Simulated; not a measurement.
A run on CdTe (P6_3mc) from a database structure left the output below. The geometry is the r2SCAN minimum.

The cell given to it:
```xyz
4
Lattice="4.6341 0.0000 0.0000 -2.3170 4.0132 0.0000 0.0000 0.0000 7.5963" Properties=species:S:1:pos:R:3 pbc="T T T"
Cd    0.0000    2.6755    0.0020
Cd    2.3170    1.3377    3.8002
Te    0.0000    2.6755    2.8466
Te    2.3170    1.3377    6.6447
```

Main lines of the log:
```
scf.n_extra_bands = 5 over 36 filled bands (N_el = 72.0): the run solves 41 bands
Pseudopotential: Cd, paw, valence charge 20, recommended cutoff 420 eV
Pseudopotential: Te, paw, valence charge 16, recommended cutoff 420 eV
Crystal: 4 atoms, lattice volume = 141.274 Å³
Basis set: ecut = 420 eV, 2779 PW (Γ)
Symmetry: 12 space group operations
Space group: P63mc (ITA 186)
k-points: 14 of 72
[warm-up without exact exchange]
SCF 1 stopped early in 3 iterations: F = -30470.647798 eV  dr2 = 4.64e-5
[exact exchange on]
Exchange kernel: α = 0.2500, screened, ω = 0.2079 Å⁻¹, Wigner–Seitz truncation, v(0) = 1040.9662 eV·Å³, q-mesh 6×6×2
preconditioner: auto → none  [insulator: Δε(μ)=1.480 eV  ℏωp=18.7 eV]
SCF 2 stopped early in 6 iterations: F = -30487.266783 eV  dr2 = 2.95e-6
hybrid outer 1: dexx = +1.939e-2 eV, tail = 1.51e-4 eV
SCF 3 converged in 5 iterations: F = -30487.267055 eV  dr2 = 7.23e-10
hybrid outer 2: dexx = +8.642e-7 eV, tail = 5.15e-8 eV, Δε = 2.69e-3 eV, ΔF = 9.11e-4 eV/Å
NSCF: frozen V_eff on 6 k-points
hybrid SCF converged: 2 outer / 11 inner (+3 warm-up)
Free energy (F): -30487.267056 eV
Fermi energy:    6.483294 eV
--- Per-component energies (eV) ---
  E_band       = -1789.681020
  E_kinetic    = 1371.335600
  E_local      = -11027.229186
  E_nonlocal   = -554.418782
  E_hartree    = 5552.999624
  E_xc         = -481.712050
  E_vxc        = -517.596818
  E_exx        = -266.871656
  E_paw        = -17364.161493
  E_vpaw       = -1634.031244
  E_ewald      = -7715.643337
  E_core_change = -1.565429
--- Forces (eV/Å), atoms counted from 1 ---
  atom   1  Cd      0.00000      0.00000      0.00002
  atom   2  Cd      0.00000      0.00000      0.00002
  atom   3  Te      0.00000      0.00000    -0.00005
  atom   4  Te      0.00000      0.00000    -0.00005
--- Stress (GPa, compression-positive) ---
        0.044628       0.000000       0.000000
        0.000000       0.044628       0.000000
        0.000000       0.000000      -0.004046
  P = ⅓ Tr σ = 0.0284 GPa (0.284 kbar)
--- Band table (eV; the first three rows and the last of 14) ---
  k-point 0: bands = […, 1.9446, 5.6809, 5.6809, 6.4127, 6.4833, 6.4833, 8.0309, 8.9046, 11.8904, 11.8904, …]
  k-point 1: bands = […, 3.7081, 3.7081, 6.0560, 6.0560, 6.0560, 6.0560, 9.2954, 9.2954, 12.3441, 12.3441, …]
  k-point 2: bands = […, 2.0833, 4.6124, 5.0964, 5.3560, 6.1918, 6.2752, 9.1523, 9.8108, 11.5063, 12.2589, …]
  k-point 13: bands = […, 2.1104, 2.1104, 3.9819, 3.9819, 5.3106, 5.3106, 10.1935, 10.1935, 12.3003, 12.3003, …]
```

bands.tsv, columns around the gap (it counts bands from 0):
```tsv
# k_distance	band_31	band_32	band_33	band_34	band_35	band_36	band_37	band_38	band_39
# fermi_ev = 6.483294
# [0, 0, 0] at k_distance = 0.000000
# [0.5, 0, 0] at k_distance = 0.782808
# [0.3333333333, 0.3333333333, 0] at k_distance = 1.234762
# [0, 0, 0.5] at k_distance = 2.228789
# [0.5, 0, 0.5] at k_distance = 3.011597
# [0.3333333333, 0.3333333333, 0.5] at k_distance = 3.463551
# levels_relative_to = fermi_ev
0.000	-0.802	-0.802	-0.071	0.000	0.000	1.548	2.421	5.407	5.407
0.783	-3.859	-2.736	-1.879	-1.415	-0.792	3.219	3.479	4.843	6.046
1.235	-4.049	-3.059	-1.966	-1.966	-1.788	4.103	5.024	5.024	7.231
2.229	-2.775	-0.427	-0.427	-0.427	-0.427	2.812	2.812	5.861	5.861
3.012	-4.456	-1.432	-1.432	-1.389	-1.389	3.032	3.032	4.618	4.618
3.464	-4.373	-2.501	-2.501	-1.173	-1.173	3.710	3.710	5.817	5.817
```
In order the rows are Γ, M, K, A, L, H.

**Question.** Which of these blocks stood in the input: relax, gw, phonons, dielectric, magnetization (spin_orbit)?

**Answer.** None of them. A single point prints forces and stress when the output block asks for them.

**Question.** Which k mesh was typed?

**Answer.** 6×6×2, Γ-centred.

**Question.** How were the bands filled?

**Answer.** Fixed occupations.

**Question.** Which functional?

**Answer.** HSE06. The exchange loop and the term E_exx show exact exchange. Close relatives of this functional can't be ruled out from these lines alone.

Run as `dft run input.yaml --threads 2 --pin off --max-ram 2211MiB --backend cpu --events-out ev --progress --plain --runs-dir out`. Wall time 5.1 min on 2 threads of Arm Neoverse N1, with other jobs on the host, load about 0.8 per core; peak host memory 1.7 GiB.

The values are computed, spin-unpolarised, and not measurements.

No spin-orbit coupling is included; it can move band edges with weight on the heavy atoms by tenths of an eV.

The stress of a hybrid is loosely converged in these runs.

The meshes of the hybrids are coarse, so their gaps aren't converged to the digits shown.
